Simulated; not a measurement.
Wanted: the native input for a run.

```
Task                : relaxation of cell and atoms
Functional          : PBEsol
Potentials or basis : all-electron LAPW, scalar-relativistic
Basis error allowed : 0.002 eV/atom
k mesh              : 9 × 9 × 5
Occupations         : fermi-dirac, width 0.05 eV
Spin                : no spin polarisation
Target pressure     : 20 GPa
```

The system is TiSe2.

```
Se Ti
1.0
     3.53600    0.00000    0.00000
    -1.76800    3.06227    0.00000
     0.00000    0.00000    6.00400
Se Ti
2 1
Direct
  0.66667 0.33333 0.74480
  0.33333 0.66667 0.25520
  0.00000 0.00000 0.00000
```

The input as run:

input.yaml

```yaml
crystal:
  lattice:
    - [3.536, 0.0, 0.0]
    - [-1.768, 3.0622658278, 0.0]
    - [0.0, 0.0, 6.004]
  atoms:
    - { symbol: Se, position: [0.6666666667, 0.3333333333, 0.7448] }
    - { symbol: Se, position: [0.3333333333, 0.6666666667, 0.2552] }
    - { symbol: Ti, position: [0.0, 0.0, 0.0] }
kpoints:
  mp_grid: { grid: [9, 9, 5] }
scf:
  occupations: { method: fermi_dirac, width: 0.05 }
hamiltonian:
  xc: pbesol
  pseudopotentials: { kind: all_electron, lapw: { basis_error: 0.002 } }
output:
  forces: true
  stress: true
relax:
  f_tol: 0.005
  max_steps: 60
  cell: { p_target: 20 }
```

Potentials or basis: all-electron LAPW, scalar-relativistic.

Command:

```sh
$ dft run input.yaml --threads 2 --pin off --max-ram 8192MiB --backend cpu --events-out ev --progress --plain --runs-dir out
```

It gave:

```
Relaxed volume                                         : 16.30 Å³/atom
Relaxed cell                                           : a = 3.233 Å, b = 3.233 Å, c = 5.401 Å, α = 90.00°, β = 90.00°, γ = 120.00°
Space group after relaxing (to 0.05 Å)                 : P-3m1 (No. 164)
Energy change on relaxing (the enthalpy is what falls) : +198.9 meV/atom
Ionic steps                                            : 7
Pressure after relaxing                                : 20.0 GPa
```

Caveat: the volume moved by over 15 %; this functional lacks dispersion, which binds the layers, so the pressure and a relaxed spacing across them are unreliable.

Wall time 67 s on 2 threads of Arm Neoverse V1, on a shared host, peak memory 0.44 GiB.
